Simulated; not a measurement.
# InGaAs2: random displacements

Computed with DFT PBEsol, scalar-relativistic, plane waves, PAW. Cutoff 420 eV, Γ-centred 12×12×8 k-points, Gaussian smearing of 0.15 eV. No spin polarisation. Energies are free energies at this smearing, counted from the undisturbed cell; pressure is positive in compression.

The undisturbed cell (as given, not relaxed at this level, and it needn't be the usual structure):

```
In Ga As
1.0
     4.22500    0.00000    0.00000
     0.00000    4.22500    0.00000
     0.00000    0.00000    5.96215
In Ga As
1 1 2
Direct
  0.00000 0.00000 0.50000
  0.50000 0.50000 0.00000
  0.50000 0.00000 0.76848
  0.00000 0.50000 0.23153
```

The atoms are displaced (Å, in the unstrained cell):

| atom | ux | uy | uz |
| --- | --- | --- | --- |
| In1 | -0.090 | -0.080 | -0.112 |
| Ga2 | 0.316 | -0.119 | -0.015 |
| As3 | -0.053 | 0.087 | 0.197 |
| As4 | -0.173 | 0.112 | -0.070 |

Strain (Voigt, engineering shear): (-0.0037, 0.0405, 0.0220, 0.1122, 0.0587, -0.0610).

What are the energy change, the stress and the forces?

ΔE = 328.7 meV/atom; stress (xx, yy, zz, yz, xz, xy; compression positive) (0.21, -5.81, -1.71, -1.77, 2.86, 2.17) GPa.
| atom | Fx (eV/Å) | Fy | Fz |
| --- | --- | --- | --- |
| In1 | -0.17 | 0.74 | 0.75 |
| Ga2 | -2.67 | 0.59 | -1.40 |
| As3 | -0.04 | -0.93 | -1.20 |
| As4 | 2.89 | -0.40 | 1.85 |

Cost: 1 run of about 2.8 core-minutes, on Intel Xeon Platinum 8259CL (Skylake/Cascade Lake) (shared hosts).